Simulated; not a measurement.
**How much do the gradients of ThS₂ depend on the method?**

Cell: an entry of the Crystallography Open Database (COD; perhaps a calculated or model structure) whose atoms were relaxed with PBE, the cell held.

Space group Pnma (No. 62); a = 7.2670, b = 4.2730, c = 8.6150 Å.

| site | Wyckoff | site symmetry | x | y | z |
| --- | --- | --- | --- | --- | --- |
| Th | 4c | .m. | 0.2497 | 0.2500 | 0.1188 |
| S5 | 4c | .m. | 0.8606 | 0.2500 | 0.0698 |
| S9 | 4c | .m. | 0.9710 | 0.2500 | 0.6656 |

One atom of each set is listed.

First run. All values are calculated (DFT, PBE, plane waves and PAW, scalar-relativistic, 420 eV cutoff, Γ-centred 4×7×4 k-points, Fermi–Dirac smearing 0.02 eV), not measured.

```
site  V_zz (10²¹ V/m²)     η
  Th            -18.88  0.52
  S5              2.20  0.32
  S9             -2.77  0.09
```

Second run. The same atoms and settings, except that spin–orbit coupling is included (fully relativistic PAW files).

Question: What does the second run give?

Answer: 

```csv
site,V_zz,η,change of V_zz
Th,-19.72,0.52,-0.84
S5,2.25,0.32,+0.05
S9,-2.79,0.09,-0.02
```

The largest change of V_zz is on Th, from -18.88 to -19.72. In per cent, |V_zz| changes by +4 on Th, +1 to +2 on S (all sites that start above 0.5).

Timing: of two timed runs behind this (inputs of 12 atoms), the shorter took 1.8 min of wall time and the longer 6.8 min, on one thread of Intel Xeon Platinum 8259CL (Skylake/Cascade Lake). Launch command: `dft run input.yaml --threads 1 --pin off --max-ram 3072MiB --backend cpu --events-out ev --progress --plain --runs-dir out`. The hosts were shared, and the program was a development build.
